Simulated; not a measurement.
## BI₃, one structure, two calculations

Cell: a structure deposited in the COD, ions relaxed with PBE at fixed cell.

Space group P6_3/m (No. 176); a = 6.9909, c = 7.3642 Å, γ = 120.00°.

```csv
site,Wyckoff,site symmetry,x,y,z
B,2c,-6..,0.3333,0.6667,0.2500
I,6h,m..,0.0398,0.3536,0.2500
```

One atom of each set is listed.

First run. The numbers come from a DFT calculation (PBE, plane waves and PAW, scalar-relativistic, 420 eV cutoff, Γ-centred 5×5×4 k-points, Fermi–Dirac smearing 0.02 eV).

```
site  V_zz (10²¹ V/m²)     η
   B              2.00  0.00
   I              70.4  0.49
```

Second run. The same atoms and settings, except that the functional is LDA.

(1) What does the second run give?

## Answers

(1) 

| site | V_zz | η | change of V_zz |
| --- | --- | --- | --- |
| B | 2.00 | 0.00 | 0.00 |
| I | 68.9 | 0.50 | -1.46 |

The largest change of V_zz is on I, from 70.4 to 68.9. In per cent, |V_zz| changes by 0 on B, -2 on I (all sites that start above 0.5).

Without spin–orbit coupling the gradients at and beside I can be off by some per cent, at some sites by more.
For the second run: The largest force is 0.3 eV/Å, so the atoms aren't at the calculated equilibrium and relaxing them would move these values.

Cost: of two timed runs behind this (inputs of 8 atoms), the shorter needed 7.7 s of wall time and the longer 17 s, on 4 threads of Intel Xeon Platinum 8488C (Sapphire Rapids). Launch command: `dft run input.yaml --threads 4 --pin off --max-ram 8192MiB --backend cpu --events-out ev --progress --plain --runs-dir out`. The hosts were shared, so the times are rough. The program was a development build.
